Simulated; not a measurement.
Crystal: SiC (Moissanite 3C).

```
Si C
1.0
     0.00000    2.17900    2.17900
     2.17900    0.00000    2.17900
     2.17900    2.17900    0.00000
Si C
1 1
Direct
  0.00000 0.00000 0.00000
  0.75000 0.75000 0.75000
```

Base run:

* Program: an electronic-structure code
* Functional: PBEsol
* Potentials or basis: all-electron PAW datasets made for the crystal
* Cutoff: 340 eV
* Density cutoff: 1700 eV
* k mesh: 8 × 8 × 8
* Occupations: fermi-dirac, width 0.05 eV
* Spin: no spin polarisation

Its results: band gap on the k mesh 1.24 eV, indirect (least direct gap 4.45 eV); pressure -0.2 GPa.

**Question.** The run is repeated on the same cell with these changes: functional from PBEsol to PBE. What comes out?

**Answer.** Band gap on the k mesh 1.36 eV, indirect (least direct gap 4.55 eV); pressure 3.3 GPa.

PBE binds less tightly than PBEsol, so the same cell stands under more pressure.

A k mesh can miss the band edges.

Not every run made on this cell is shown here.

Wall times with 2 atoms in the input: PBE single point, 7.7 s on one thread of Intel Xeon Platinum 8259CL (Skylake/Cascade Lake); PBEsol single point, 10 s on 2 threads of AMD EPYC (Zen 3). Each time covers all that its run computed. The hosts were shared, so the times are rough. The program was a development build.
